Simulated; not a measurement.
The system is MgO2.

```
CELL_PARAMETERS angstrom
4.82861 0.00000 0.00000
0.00000 4.82861 0.00000
0.00000 0.00000 4.82861
ATOMIC_POSITIONS crystal
Mg 0.00000 0.00000 0.00000
Mg 0.50000 0.00000 0.50000
Mg 0.50000 0.50000 0.00000
Mg 0.00000 0.50000 0.50000
O 0.58942 0.91058 0.08942
O 0.91058 0.08942 0.58942
O 0.08942 0.58942 0.91058
O 0.41058 0.41058 0.41058
O 0.58942 0.58942 0.58942
O 0.91058 0.41058 0.08942
O 0.08942 0.91058 0.41058
O 0.41058 0.08942 0.91058
```

The cell is a database's computed one.

| Item | Value |
| --- | --- |
| Program | unnamed code |
| Task | single point |
| Functional | PBE |
| Potentials or basis | all-electron LAPW, scalar-relativistic |
| Cutoff | 597 eV (chosen from the basis error) |
| Basis error allowed | 0.001 eV/atom |
| k mesh | 6 × 6 × 6 |
| Occupations | fermi-dirac, width 0.05 eV |
| Spin | no spin polarisation |

On this cell: pressure 5.6 GPa; largest force 0.084 eV/Å; band gap on the k mesh 3.98 eV, indirect (least direct gap 4.11 eV).

The same run follows on a disturbed copy (atoms moved at random, drawn with an rms of 0.05 Å):

```xyz
12
Lattice="4.8286 0.0000 0.0000 0.0000 4.8286 0.0000 0.0000 0.0000 4.8286" Properties=species:S:1:pos:R:3 pbc="T T T"
Mg   -0.0222   -0.0440   -0.0429
Mg    2.4026   -0.0456    2.4105
Mg    2.4010    2.3777   -0.0171
Mg    0.0226    2.4314    2.4017
O     2.8647    4.3586    0.3944
O     4.3668    0.4272    2.8353
O     0.4399    2.8368    4.4186
O     2.0539    1.9843    1.9240
O     2.8321    2.8730    2.8870
O     4.3859    2.0452    0.4740
O     0.4403    4.3574    2.0187
O     1.9934    0.4084    4.3776
```

Problem. What changes?

Solution. The energy moves by +15.5 meV/atom; pressure 5.9 GPa; largest force 1.086 eV/Å; band gap on the k mesh 3.65 eV, indirect (least direct gap 3.76 eV).

Forces on the atoms (eV/Å):
```
Mg   0.223  0.451  0.435
Mg   0.116  0.428 -0.279
Mg   0.200  0.143 -0.018
Mg  -0.113 -0.417  0.327
O   -0.328  0.220  0.113
O    0.528 -0.119 -0.162
O    0.109  0.015 -0.364
O   -0.313  0.119  1.020
O    0.046 -0.781 -0.753
O    0.000 -0.792 -0.284
O   -0.346  0.739 -0.258
O   -0.121 -0.006  0.222
```

Stress tensor (GPa, compression positive):
```
 5.59  1.21 -0.25
 1.21  6.03 -1.74
-0.25 -1.74  6.12
```

A k mesh can miss the band edges.

Of two timed runs behind this (PBE single point; inputs of 12 atoms), the shorter took 15 s of wall time and the longer 2.4 min, on 8 threads of Intel Xeon Platinum 8488C (Sapphire Rapids). Launch command: `dft run input.yaml --threads 8 --pin off --max-ram 24576MiB --backend cpu --events-out ev --progress --plain --runs-dir out`. The hosts were shared with other jobs. The program was a development build.
